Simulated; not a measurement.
# Point defect: Cl on a S site in SnS2

Level of theory: DFT PBE+D3(BJ), scalar-relativistic, plane waves, PAW. (420 eV cutoff, 2×2×2 k-mesh, Gaussian smearing of 0.01 eV, collinear spin in charge 0 alone)

Host crystal, relaxed:

```xyz
6
Lattice="3.6685 0.0000 0.0000 -1.8343 3.1770 0.0000 0.0000 0.0000 11.6527" Properties=species:S:1:pos:R:3 pbc="T T T"
Sn    0.0000    2.1180    7.2839
Sn    1.8343    1.0590    1.4575
S     1.8343    1.0590    8.7614
S     0.0000    2.1180    2.9351
S     0.0000    0.0000   -0.0228
S     0.0000    0.0000    5.8035
```

Supercell of 42 atoms, rows in host cell vectors: 1 3 0; -3 -2 0; 0 0 1. Atoms relax at the host's cell, keeping the symmetry that the supercell leaves at the site. The cell is small, so energies carry finite-size errors of tenths of an eV. The host's Kohn–Sham gap is 1.07 eV. Atoms are taken from and returned to the elements' standard states. Charged cells are corrected for image charges with the computed static dielectric tensor (mean 15.0) and aligned with the host's potential at far atoms (alignment terms reach 0.14 eV; the program doubts the alignment in some charges, where it is up to 0.14 eV). No band-filling term is added, and the Fermi level counts from the host's valence band top.

Defect: Cl on a S site at (0.667, 0.333, 0.752) of the host cell.

What is the formation energy of the neutral defect?

-0.58 eV.

Does the neutral defect carry a moment, and how do its surroundings relax?

It changes the cell's moment by 0.20 μB (a fraction, from partly filled bands). The nearest neighbours before are 3 Sn at 2.58 Å; after relaxation the atoms near the site are 3 Sn at 2.76 Å; the largest move is 0.15 Å.

Charges +1, 0, -1 were computed. Which is stable where in the gap?

Among the charges computed the stable one is +1 at the valence band top, changing to 0 at 0.95 eV. In charge -1 the extra carrier would gain by moving to a band edge of the host, so it isn't bound in the gap. In charge 0, -1 the cell has partly filled bands: a level of the defect may be part filled, the carrier may sit in the host's bands, or levels may cross between the k points, so transitions that involve it are doubtful. Other sites of the defect weren't tried. Levels between neighbouring charges: (+1/0) 0.95 eV, (0/-1) 1.38 eV.

Wall time of the runs with 42 atoms in the input, where recorded: PBE+D3(BJ) single point, 17 s on 4 threads of Arm Neoverse V2; PBE+D3(BJ) relaxation (3 runs), 38 s to 2.3 min each on 4 threads of Intel Xeon 6975P-C (Granite Rapids). Launch command of the longest: `dft run input.yaml --threads 4 --pin off --max-ram 10240MiB --backend cpu --events-out ev --progress --plain --runs-dir out`. The times give a sense of scale, and aren't a controlled comparison. The machines were shared, and the program was a development build.
